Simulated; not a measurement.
**MnSb2O6 (P-31m): does the start matter?**

Computed with an electronic-structure code (plane waves, PAW): PBEsol+U, U_eff = 5.0 eV (Dudarev form) on Mn d, fully localised double counting, scalar-relativistic datasets, 420 eV, PAW set soft_2 (made for PBE), 4×4×4 mesh, Gaussian smearing of 0.05 eV.

```yaml
crystal:
  lattice:
    - [5.20649, 0.00000, 0.00000]
    - [-2.60324, 4.50895, 0.00000]
    - [0.00000, 0.00000, 4.66276]
  atoms:
    - { symbol: Mn, position: [0.00000, 0.00000, 0.00000] }
    - { symbol: Sb, position: [0.33333, 0.66667, 0.50000] }
    - { symbol: Sb, position: [0.66667, 0.33333, 0.50000] }
    - { symbol: O, position: [0.35650, 0.00000, 0.26770] }
    - { symbol: O, position: [0.00000, 0.35650, 0.26770] }
    - { symbol: O, position: [0.64350, 0.64350, 0.26770] }
    - { symbol: O, position: [0.00000, 0.64350, 0.73230] }
    - { symbol: O, position: [0.64350, 0.00000, 0.73230] }
    - { symbol: O, position: [0.35650, 0.35650, 0.73230] }
```

The structure is that of a measured cell (COD), unrelaxed.

Cell and atoms stay fixed, and the cell was started in 11 ways, of which 1 didn't converge and is left out, without spin–orbit coupling. The starts were built for 5 d electrons on Mn, a formal count that the converged states needn't keep. Starting moments of the plain starts: Mn1 5.00 μB (atoms counted from 1).

Energies count from the lowest free state found; constrained states (a lock kept on the moments, or spin off) can lie above or below free ones. A natural orbital (eigenvector of a shell's occupation matrix) is counted as filled above 0.75 (0.9 in a metal) and as partly filled from 0.35 up to that; ↑ and ↓ are the spin channels.

| state | reached from | ΔE (meV/atom) | gap (eV) | P (GPa) | cell spin moment (μB) | site spin moments (μB) | shell filling | Hubbard energy (eV/cell) | flags |
| --- | --- | --- | --- | --- | --- | --- | --- | --- | --- |
| 1 | total moment locked, 5.00 μB per cell (constrained) | 0.0 | 1.51 | 2.0 | 5.00 | Mn 4.33 | Mn 5↑ 0↓, 5.15 e | 0.49 | – |
| 2 | ferromagnetic start, free, natural orbitals of the symmetric run filled by rank; total moment held at first, then free, 2.50 μB per cell; ferromagnetic start, free, symmetry kept, no search; 1 more | 0.0 | 1.51 | 2.0 | 5.00 | Mn 4.33 | Mn 5↑ 0↓, 5.15 e | 0.49 | – |
| 3 | site moments held at Mn1 4.12 μB (constrained) | 34.7 | 0.53 | – | 5.00 | Mn 4.13 | Mn 5↑ 0↓, 5.24 e | 0.79 | – |
| 4 | total moment locked, 5.50 μB per cell (constrained) | 97.7 | metal | 5.7 | 5.50 | Mn 4.34; O 0.07 | Mn 5↑ 0↓, 5.15 e | 0.48 | – |
| 5 | total moment locked, 2.50 μB per cell (constrained) | 498.6 | metal | -0.9 | 2.50 | Mn 2.30 | Mn 3↑(+2 partly) 0↓(+2 partly), 5.36 e | 2.76 | occupations loosely converged |
| 6 | no spin polarisation | 564.2 | metal | -4.2 | 0.00 | under 0.05 | Mn 2 filled, 1 partly in each spin, 5.45 e | 2.19 | – |
| 7 | total moment locked at zero, no site moments, 0.00 μB per cell (constrained) | 564.2 | metal | -4.2 | 0.00 | under 0.05 | Mn 2↑(+1 partly) 2↓(+1 partly), 5.45 e | 2.19 | – |

The lowest free state (state 2) has 5 d electrons in filled orbitals, 5 of them unpaired, the high-spin filling, a gap of 1.51 eV and a whole-number cell moment of 5 μB, as a collinear insulator must have. Its natural occupations are Mn1 spin up: 0.99 0.99 1.00 1.00 1.00; Mn1 spin down: 0.01 0.01 0.02 0.07 0.07.

All 4 free starts end within 3 meV/atom of the lowest, but the starts that were left out might have ended elsewhere.

With one Mn ion in the cell, Mn moments can't oppose each other.

In the lowest free state the fixed cell carries a pressure of 2.0 GPa (the cell is smaller than this level of theory would relax to); relaxing would change energies and could change the order of close states.

The lowest state found needn't be the ground state of this level of theory. For metallic states the mesh is coarse, so energy differences carry some meV/atom. Spin–orbit coupling is left out. The value of U was drawn from a range and not derived for this compound; another value can change gaps, moments and the order of states. Stress under a held lock on site moments or directions isn't converged. A gap on the mesh alone may shrink between mesh points. Site moments are integrated in small spheres and here fall short of the shell's N↑ − N↓.

Timing: 10 timed runs behind this (inputs of 9 atoms) took 3.1 to 23 s of wall time each (median 5.1 s), on 4 threads of Intel Xeon Platinum 8259CL (Skylake/Cascade Lake). Launch command: `dft run input.yaml --threads 4 --pin off --max-ram 6144MiB --backend cpu --events-out ev --progress --plain --runs-dir out`. The hosts were shared, so the times are rough. The program was a development build.
